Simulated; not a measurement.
# GaS (P6_3/mmc): optical spectrum from a Python script

Where does GaS (P6_3/mmc) absorb light? The task is an optical spectrum, for GaS (P6_3/mmc).

All numbers are computed with an electronic-structure code through its Python package. Level of theory: DFT RPBE, plane waves, PAW.

## 1. Starting point

The structure is hexagonal, space group P6_3/mmc (No. 194). The conventional cell has a = 3.585 Å, b = 3.585 Å, c = 15.500 Å, α = 90.00°, β = 90.00°, γ = 120.00°. Ga (site symmetry 3m) has 3 S at 2.34 Å and 1 Ga at 2.48 Å as nearest neighbours. S (site symmetry 3m) has 3 Ga at 2.34 Å as nearest neighbours.

The script holds or builds the structure itself.

## 2. The code

Contents of optics_gas.py:

```python
# -*- coding: utf-8 -*-
"""Dielectric function of GaS against photon energy."""

import warnings

import dft as az
import numpy as np

MESH = (6, 6, 2)
CUTOFF = 260
MAX_SCF = 200
FILLING = "Fixed"
FUNCTIONAL = "rpbe"
MIXING_BETA = 0.6


def main():
    warnings.simplefilter("ignore", az.DeckWarning)

    system = (
        az.Lattice.from_parameters(3.585, 3.585, 15.5, alpha=90, beta=90, gamma=120)
        .space_group(194)
        .atom("Ga", (1 / 3, 2 / 3, 0.17))
        .atom("S", (1 / 3, 2 / 3, 0.6))
    )

    calculation = (
        system.calculation()
        .kpoints(*MESH, shift=0.5)  # sampling of the Brillouin zone
        .basis(CUTOFF)
        .scf(max_iterations=MAX_SCF)
        .occupations(FILLING)  # no smearing
        .functional(FUNCTIONAL)
        .mixing("anderson", ndim=4, beta=MIXING_BETA)
        .optics(energy_step=0.1, nscf_kmesh=(8, 8, 2), spectra_wanted_up_to=6)
    )
    res = calculation.run()
    spectra = res.optics()
    energy, filling = np.asarray(spectra.photon_energy_ev), spectra.band_filling
    gapped = filling.kind == "insulating"
    eps1 = np.asarray(filling.eps1 if gapped else filling.eps1_interband)[:3].mean(axis=0)
    eps2 = np.asarray(filling.eps2 if gapped else filling.eps2_interband)[:3].mean(axis=0)
    print("filling:", filling.kind, "- valid up to", round(spectra.valid_up_to_ev, 2), "eV,", spectra.n_bands, "bands")
    top = min(10, spectra.valid_up_to_ev)
    # mean of xx, yy and zz; between bands only where the bands are partly filled
    index = np.sqrt(eps1 + 1j * eps2)
    reflect = np.abs((index - 1) / (index + 1)) ** 2
    alpha = 2 * energy * index.imag / 1973.27 * 1e8
    print("E (eV)     n       k       R     alpha (1e5/cm)")
    for e in np.arange(0.5, top + 0.01, 0.5):
        i = int(np.argmin(np.abs(energy - e)))
        print(f"{e:5.1f} {index[i].real:7.3f} {index[i].imag:7.3f} {reflect[i]:7.3f} {alpha[i] / 1e5:10.3f}")
    if gapped:
        print("eps_inf, bands beyond those summed included:", np.round(filling.eps_inf[:3], 3))
    print("f-sum electrons:", np.round(filling.get("f_sum_n_eff"), 3))


if __name__ == "__main__":
    main()
```

## 3. The calls as engine input

The package turns the script's settings into the engine's input:

```yaml
crystal:
  lattice:
    a: 3.585
    b: 3.585
    c: 15.5
    alpha: 90.0
    beta: 90.0
    gamma: 120.0
  space_group: 194
  atoms:
    - { symbol: Ga, position: [0.3333333333333333, 0.6666666666666666, 0.17] }
    - { symbol: S, position: [0.3333333333333333, 0.6666666666666666, 0.6] }
basis:
  ecutwfc: 260.0
kpoints:
  mp_grid:
    grid: [6, 6, 2]
    shift: [0.5, 0.5, 0.5]
hamiltonian:
  xc: rpbe
scf:
  max_iter: 200
  mixing:
    algorithm: anderson
    beta: 0.6
    ndim: 4
  occupations:
    method: fixed
output:
  optics:
    de: 0.1
    nscf_kmesh:
      grid: [8, 8, 2]
    bands:
      spectra_wanted_up_to: 6.0
```

## 4. Running it

Command:

```sh
$ python optics_gas.py
```

The log of the run:

```text
filling: insulating - valid up to 9.95 eV, 60 bands
E (eV)     n       k       R     alpha (1e5/cm)
  0.5   2.686   0.000   0.209      0.000
  1.0   2.724   0.000   0.214      0.000
  1.5   2.799   0.000   0.224      0.000
  2.0   2.919   0.048   0.240      0.097
  2.5   3.054   0.073   0.257      0.186
  3.0   3.382   0.123   0.296      0.373
  3.5   3.747   0.718   0.350      2.546
  4.0   3.661   1.428   0.384      5.789
  4.5   3.516   1.025   0.344      4.673
  5.0   3.738   2.301   0.461     11.660
  5.5   2.416   2.680   0.487     14.938
  6.0   1.929   2.169   0.419     13.188
  6.5   1.841   2.001   0.390     13.185
  7.0   2.059   2.033   0.390     14.426
  7.5   1.557   2.497   0.512     18.983
  8.0   1.089   2.257   0.540     18.302
  8.5   0.848   2.001   0.543     17.238
  9.0   0.733   1.751   0.517     15.977
  9.5   0.752   1.576   0.458     15.176
eps_inf, bands beyond those summed included: [7.277 7.277 7.378]
f-sum electrons: [30.652 30.652 29.59 ]
```

Wall time 3.4 min (1 thread of Intel Xeon 6975P-C (Granite Rapids), shared host); peak memory 1.5 GiB.

## 5. Size and end state of the run

The report of the run holds:

```
                                                                  item         value
                                                     SCF cycles in all            14
                                                       k-points solved            12
                                                           plane waves          1649
                                                                 bands            46
                                                     valence electrons            76
                                                      free energy (eV)  -18778.15169
                                                      Fermi level (eV)         6.231
lowest empty less highest filled level on the mesh, by band count (eV)         1.990
```

## 6. Results

| quantity | value |
| --- | --- |
| eps_inf, bands beyond those summed included (as printed) | [7.277 7.277 7.378] |
| f-sum electrons (as printed) | [30.652 30.652 29.59 ] |

The run has a cutoff far under the recommended one, so its numbers aren't properties of the system. The cutoff lies under the one recommended for these potentials. The mesh has less symmetry than the crystal, which the program warned of. Independent-particle spectra on Kohn-Sham bands hold no excitons. The script silences the program's warnings, which a real study should read.
